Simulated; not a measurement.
# WS2: stiffness from a series of strains

```yaml
crystal:
  lattice:
    - [1.57900, 0.91164, 6.16333]
    - [-1.57900, 0.91164, 6.16333]
    - [0.00000, -1.82327, 6.16333]
  atoms:
    - { symbol: W, position: [0.00000, 0.00000, 0.00000] }
    - { symbol: S, position: [0.75030, 0.75030, 0.75030] }
    - { symbol: S, position: [0.58100, 0.58100, 0.58100] }
```

Atoms are numbered in the order listed.

The cell is COD entry 9012192, as deposited and not checked against the literature; nothing was relaxed.

No spin–orbit coupling, which matters for the heavy atoms here.

These are results of DFT, PBE, all-electron LAPW, scalar-relativistic, not measurements.

Settings: a Γ-centred 13×13×13 k mesh, Fermi–Dirac smearing of 0.08 eV, basis error target 0.5 meV/atom, no spin polarisation.

The strain is applied along the Cartesian axes of the cell as listed (the other components stay zero). Fractional coordinates are held (clamped ions).

σ is the change of stress from the unstrained cell, whose pressure is 4.64 GPa (positive in compression); in σ tension is positive, so slopes are stress–strain coefficients at that pressure.

Only quantities that a quadratic follows smoothly over the whole series are listed; rougher ones are left out.

```tsv
εxx = εyy	σzz (GPa)	σxx (GPa)
-0.0300	-8.41	-13.56
-0.0200	-5.32	-8.62
-0.0100	-2.52	-4.11
0.0000	0.00	0.00
0.0100	2.27	3.75
0.0300	6.13	10.26
```

Task: Fit the series and read off the stiffness at zero strain.

Result: Least-squares fits y = p0 + p1 x + p2 x² to the rows give σzz (GPa): p1 = 242, p2 = -1300; σxx (GPa): p1 = 396, p2 = -1800. So C13 + C23 = 242 GPa and C11 + C12 = 396 GPa, for these axes.

Task: One run, at εxx = εyy = 0.0200, is withheld. Predict its row.

Result: The fits give 4.34, 7.20; the run gave 4.31, 7.16.

Timing: 7 timed runs behind this (inputs of 3 atoms) took 3.5 to 5.9 min of wall time each (median 5.3 min), on one thread of Arm Neoverse V1 or Intel Xeon Platinum 8488C (Sapphire Rapids), where recorded. Launch command of the longest: `dft run input.yaml --threads 1 --pin off --max-ram 4096MiB --backend cpu --events-out ev --progress --plain --runs-dir out`. Some hosts were shared, so the times are rough. The program was a development build.
